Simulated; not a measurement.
# Cs3Bi: the cell at several levels of theory

An exercise on one series of results from a longer session: the logs are not shown, and one member is left open.

Code: an electronic-structure code. PAW datasets, plane waves, zero pressure. No spin polarisation and no zero-point or thermal motion.

## Starting point

The symmetry is Fm-3m (No. 225, cubic); conventional cell a = 9.393 Å, 51.80 Å³ an atom. Cs has 4 Cs at 4.07 Å and 4 Bi at 4.07 Å; Cs has 8 Cs at 4.07 Å; Bi has 8 Cs at 4.07 Å.

As a file:

```cif
data_structure
_symmetry_space_group_name_H-M 'P 1'
_symmetry_Int_Tables_number 1
_cell_length_a 6.6420
_cell_length_b 6.6420
_cell_length_c 6.6420
_cell_angle_alpha 60.000
_cell_angle_beta 60.000
_cell_angle_gamma 60.000
_cell_volume 207.19
loop_
_atom_site_label
_atom_site_type_symbol
_atom_site_fract_x
_atom_site_fract_y
_atom_site_fract_z
_atom_site_occupancy
Cs1 Cs 0.25000 0.25000 0.25000 1
Cs2 Cs 0.75000 0.75000 0.75000 1
Cs3 Cs 0.50000 0.50000 0.50000 1
Bi1 Bi 0.00000 0.00000 0.00000 1
```

Set-up of the first run:

input.yaml

```yaml
crystal:
  lattice:
    - [0.0, 4.696593825, 4.696593825]
    - [4.696593825, 0.0, 4.696593825]
    - [4.696593825, 4.696593825, 0.0]
  atoms:
    - { symbol: Cs, position: [0.25, 0.25, 0.25] }
    - { symbol: Cs, position: [0.75, 0.75, 0.75] }
    - { symbol: Cs, position: [0.5, 0.5, 0.5] }
    - { symbol: Bi, position: [0.0, 0.0, 0.0] }
kpoints:
  mp_grid: { grid: [4, 4, 4] }
hamiltonian:
  xc: pbe
scf:
  occupations: { method: fermi_dirac, width: 0.02 }
relax:
  f_tol: 0.005
  cell: {}
```

Launch:

```bash
$ dft run input.yaml --threads 2 --pin off --max-ram 2211MiB --backend cpu --events-out ev --progress --plain --runs-dir out
```

Among the steps run: Relaxing with PBE; r2SCAN: cell and atoms; Relaxing with PBEsol; LDA: cell and atoms; HSE06: cell and atoms.

One of the session's tables, all rows but one given; the rest of the session is left out.

It belongs to the step «The cells side by side». 

```
 level  a (Å)  volume (Å³/atom)
   PBE  9.502            53.627
r2SCAN  9.361            51.268
PBEsol  9.180            48.358
   LDA  8.950            44.808
 HSE06      ?                 ?
```

**Question.** Estimate the row for HSE06.

As computed: a (Å): 9.416; volume (Å³/atom): 52.170. In the column «a (Å)» it lies between r2SCAN (9.361) and PBE (9.502).

The volume runs from LDA (least) to PBE (most), a spread of 19.7 %, or 6.2 % in length if all axes shared it alike.

Wall times with 4 atoms in the input: PBE relaxation, 3.7 s; PBEsol relaxation, 5.4 s; LDA relaxation, 6.1 s; r2SCAN relaxation, 10 s; HSE06 relaxation, 2.7 min. They ran on 2 threads of Intel Xeon 6975P-C (Granite Rapids). This isn't a like-for-like benchmark. The hosts were shared with other jobs. The program was a development build.
